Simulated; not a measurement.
**Ni: the effect of functional**

Ni:

```
Ni
1.0
    -1.38372    1.38372    1.38372
     1.38372   -1.38372    1.38372
     1.38372    1.38372   -1.38372
Ni
1
Direct
  0.00000 0.00000 0.00000
```

This isn't the form of Ni at room conditions, which is fcc.

Alike in all runs:

```yaml
Program: an electronic-structure code
Task: band structure
Potentials_or_basis: all-electron LAPW, scalar-relativistic
Cutoff: 339 eV (chosen from the basis error)
Basis_error_allowed: 0.001 eV/atom
k_mesh: 13 × 13 × 13
Occupations: fermi-dirac, width 0.05 eV
Spin: collinear spin, ferromagnetic start
Starting_moments: "[1.0] μB"
```

Problem. One run gave: pressure -0.3 GPa; moment 0.65 μB. Which functional did it use?
A. r2SCAN
B. LDA
C. PBEsol

Solution. A.

| functional | pressure (GPa) | moment (μB) |
| --- | --- | --- |
| PBEsol | -2.4 | 0.59 |
| LDA | -10.3 | 0.55 |
| r2SCAN | -0.3 | 0.65 |

Wall times: PBEsol band structure, 6.7 s; LDA band structure, 7 s; r2SCAN band structure, 16 s. They ran on 2 threads of Arm Neoverse V2. The times give a sense of scale, and aren't a controlled comparison. The hosts were shared, so the times are rough. The program was a development build.
